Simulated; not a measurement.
**Random displacements in KCaCl3**

Theory: DFT PBEsol, scalar-relativistic, plane waves, PAW. Cutoff 420 eV, Γ-centred 4×4×4 k-points, Gaussian smearing of 0.05 eV. No spin polarisation. Energies are free energies at this smearing, counted from the undisturbed cell; pressure is positive in compression.

Zero of the scan (relaxed at this level; it needn't be the usual structure):

```
K Ca Cl
1.0
     5.30577    0.00000    0.00000
     0.00000    5.30577    0.00000
     0.00000    0.00000    5.30577
K Ca Cl
1 1 3
Direct
  0.00000 0.00000 0.00000
  0.50000 0.50000 0.50000
  0.00000 0.50000 0.50000
  0.50000 0.00000 0.50000
  0.50000 0.50000 0.00000
```

After a displacement of all atoms with no net shift, the run gives ΔE = 26.3 meV/atom; stress (xx, yy, zz, yz, xz, xy; compression positive) (0.25, 1.15, 0.10, -0.02, 0.00, 0.01) GPa; gap on the mesh 4.72 eV.

```
atom Fx (eV/Å) Fy Fz
  K1      0.041  -0.009   0.022
 Ca2      0.458  -0.993   0.020
 Cl3     -0.694  -0.079   0.017
 Cl4      0.092   1.168   0.014
 Cl5      0.102  -0.086  -0.073
```

(1) Which displacements (Å, in the unstrained cell) and strain were applied?

Answers

(1)
```
atom ux uy uz
  K1  -0.02  -0.01   0.02
 Ca2   0.02   0.08   0.02
 Cl3   0.10  -0.04  -0.01
 Cl4  -0.07  -0.10  -0.04
 Cl5  -0.03   0.07   0.02
```
The cell is not strained.

Cost: 1 run of about 0.38 core-minutes, on Intel Xeon Processor @ 2.50GHz (Skylake/Cascade Lake) (shared hosts).